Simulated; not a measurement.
## Field gradients of K2H6PbO6 from run to run

Cell of run 1: a Materials Project structure (computed, not necessarily an observed phase), taken as it stands.

Space group R-3:H (No. 148); a = 6.7192, c = 13.2493 Å, γ = 120.00°.

```csv
site,Wyckoff,site symmetry,x,y,z
K,6c,3.,0.0000,0.0000,0.7144
H,18f,1,0.6716,0.7875,0.5308
Pb,3a,-3.,0.0000,0.0000,0.0000
O,18f,1,0.6385,0.8895,0.5728
```

One atom of each set is listed; the run and its k-mesh use a cell of 15 atoms with edges of 5.88, 5.88, 5.88 Å.

All runs are DFT with the program (plane waves and PAW, scalar-relativistic unless spin–orbit coupling is named, Γ-centred meshes, Fermi–Dirac smearing where given) in this cell.

Run 1: PBE, atoms as given; 420 eV, 4×4×4 k-points, smearing 0.02 eV.
Run 2: r2SCAN, atoms as given; 500 eV, 4×4×4 k-points, smearing 0.02 eV.
Run 3: PBE with spin–orbit coupling, atoms as given; 420 eV, 4×4×4 k-points, smearing 0.02 eV.

| run | K V_zz (η) | H V_zz (η) | Pb V_zz (η) | O V_zz (η) |
| --- | --- | --- | --- | --- |
| 1 | -0.44 (0.00) | 3.43 (0.06) | -4.04 (0.00) | -11.06 (0.80) |
| 2 | -0.47 (0.00) | 3.35 (0.06) | -3.49 (0.00) | -11.26 (0.83) |
| 3 | ? | ? | ? | ? |

V_zz in 10²¹ V/m².

**Question.** Estimate the row of run 3.

**Answer.** K: -0.44 (0.00); H: 3.43 (0.06); Pb: -4.21 (0.00); O: -11.14 (0.79). It lies nearest to run 1, from whose tensors on these sites it differs by 0.17 at most (largest principal value of the difference, on Pb). Taken one at a time, the functional (r2SCAN with its higher cutoff) moves the tensors on these sites by up to 0.55 (largest principal value of the change, on Pb), spin–orbit coupling by 0.17 (Pb).

In run 2 the atoms aren't at the calculated equilibrium (largest force 0.55 eV/Å).

Time and hardware: 3 timed runs behind this (inputs of 15 atoms) needed 6.8 to 44 s of wall time each, on one thread of Intel Xeon 6975P-C (Granite Rapids). Launch command: `dft run input.yaml --threads 1 --pin off --max-ram 2560MiB --backend cpu --events-out ev --progress --plain --runs-dir out`. The hosts were shared with other jobs. The program was a development build.
